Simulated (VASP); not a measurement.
# HgSe: molecular dynamics with a monitored distance, by stops when the distance exceeds

HgSe, F-43m (no. 216), 8 atoms in the cell. PBE, molecular dynamics; PAW potentials Hg, Se (PBE set).

| Stops when the distance exceeds (Å) | Largest distance met (Å) | Steps run | Mean temperature (K) | Time (s) |
|---|---|---|---|---|
| 2.79 | 2.673 | 80 | 894 | 135 |
| 4.211 | 2.673 | 80 | 894 | 135 |

Limits: 240 fs of 8 atoms are too short for converged averages; the distance is that to the nearest periodic copy, which so small a cell caps.

## Input of the first row

INCAR:
```
SYSTEM = HgSe
GGA      = PE             ! functional
PREC     = Normal         ! precision mode
ENCUT    = 240            ! plane-wave cutoff, eV
EDIFF    = 1E-5           ! SCF threshold, eV
NELMIN   = 4            
NELM     = 60             ! most SCF steps
ALGO     = Normal         ! electronic algorithm
LREAL    = Auto         
LASPH    = .TRUE.         ! aspherical terms in the spheres
ISMEAR   = 0              ! smearing method
SIGMA    = 0.05           ! smearing width, eV
ISYM     = 0            
LWAVE    = .FALSE.        ! write WAVECAR
LCHARG   = .FALSE.        ! write CHGCAR
IBRION   = 0              ! ionic algorithm
NSW      = 80             ! ionic steps
POTIM    = 3.0            ! step
TEBEG    = 1000         
TEEND    = 1000         
ISIF     = 2              ! what is computed and relaxed
MDALGO   = 1            
ANDERSEN_PROB= 0.05         
RANDOM_SEED= 701826 0 0   
VALUE_MAX= 2.79         
VALUE_MIN= 1.316        
KPAR     = 2             
```

KPOINTS:
```
k-points
0
Monkhorst-Pack
  2 2 2
```

ICONST:
```
R 1 8 7
```

POSCAR:
```
HgSe
1.0
    6.0780000000      0.0000000000      0.0000000000
    0.0000000000      6.0780000000      0.0000000000
    0.0000000000      0.0000000000      6.0780000000
Hg Se
4 4
Direct
    0.0000000000      0.0000000000      0.0000000000
    0.0000000000      0.5000000000      0.5000000000
    0.5000000000      0.0000000000      0.5000000000
    0.5000000000      0.5000000000      0.0000000000
    0.2500000000      0.2500000000      0.2500000000
    0.2500000000      0.7500000000      0.7500000000
    0.7500000000      0.2500000000      0.7500000000
    0.7500000000      0.7500000000      0.2500000000
```

Commands:
```
cat potpaw_PBE.64/Hg/POTCAR potpaw_PBE.64/Se/POTCAR > POTCAR
mpirun -np 2 vasp_std > vasp.out
```

Changes of the last row against the first:
```
- VALUE_MAX = 2.79
+ VALUE_MAX = 4.211
```

VASP 6.6.1 took 135 s on 2 cores (Intel Xeon 6975P-C (Granite Rapids)), a shared host.
